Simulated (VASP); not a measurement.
TiPt: single point with PBE

Crystal: TiPt.

```xyz
4
Lattice="4.6003 0.0000 0.0000 0.0000 2.7682 0.0000 0.0000 0.0000 4.8503" Properties=species:S:1:pos:R:3 pbc="T T T"
Ti    1.1501    1.3841    3.3893
Ti    3.4502    1.3841    1.4610
Pt    1.1501    0.0000    0.9109
Pt    3.4502    0.0000    3.9394
```

The cell comes from a database or a generator and needn't be the stable form of this composition.

| Property | Result |
| --- | --- |
| Program | VASP 6.6.1 |
| Task | single point |
| Functional | PBE |
| Potentials or basis | VASP PAW PBE potentials, release 64 (Ti_sv, Pt) |
| Cutoff | 520 eV |
| k mesh | 4 × 6 × 4 |
| Occupations | gaussian, width 0.1 eV |
| Spin | no spin polarisation |

| Property | Result |
| --- | --- |
| Pressure | 2.9 GPa |
| Largest force | 0.149 eV/Å |
| Band gap on the k mesh | none (metal or under the smearing width) |

Forces on the atoms (eV/Å):
```
Ti   0.000  0.000 -0.149
Ti   0.000  0.000  0.149
Pt   0.000  0.000  0.008
Pt   0.000  0.000 -0.008
```

Stress tensor (GPa, compression positive):
```
3.68 0.00 0.00
0.00 1.26 0.00
0.00 0.00 3.75
```

Levels at points of the mesh, in eV from the Fermi level:
```tsv
k point	band 19	band 20	band 21	band 22	band 23	band 24	band 25	band 26
(0.00, 0.00, 0.00)	-2.30	-2.20	-1.04	-0.29	-0.22	-0.07	0.68	1.82
(0.50, 0.00, 0.00)	-2.10	-2.10	-0.76	-0.76	0.20	0.20	1.07	1.07
(0.00, 0.50, 0.00)	-1.77	-1.22	-1.16	-0.94	-0.10	0.25	0.92	1.62
(0.50, 0.50, 0.00)	-1.01	-1.01	-0.62	-0.62	0.76	0.76	0.78	0.78
(0.00, 0.00, 0.50)	-2.39	-2.13	-1.24	-0.52	-0.39	-0.08	0.26	0.66
(0.50, 0.00, 0.50)	-1.94	-1.94	-1.89	-1.89	-0.86	-0.86	0.81	0.81
(0.00, 0.50, 0.50)	-1.42	-0.54	-0.43	0.30	0.77	0.81	1.00	2.44
(0.50, 0.50, 0.50)	0.33	0.33	0.58	0.58	1.02	1.02	1.23	1.23
```

Wall time 110 s on 1 thread of AMD EPYC 9R45 (Zen 5), on a shared host, peak memory 0.18 GiB.

Caveat: the k mesh is coarse (spacing up to 0.38 Å⁻¹), so the values aren't converged. The run has no spin-orbit coupling, so splittings on Pt are missing.
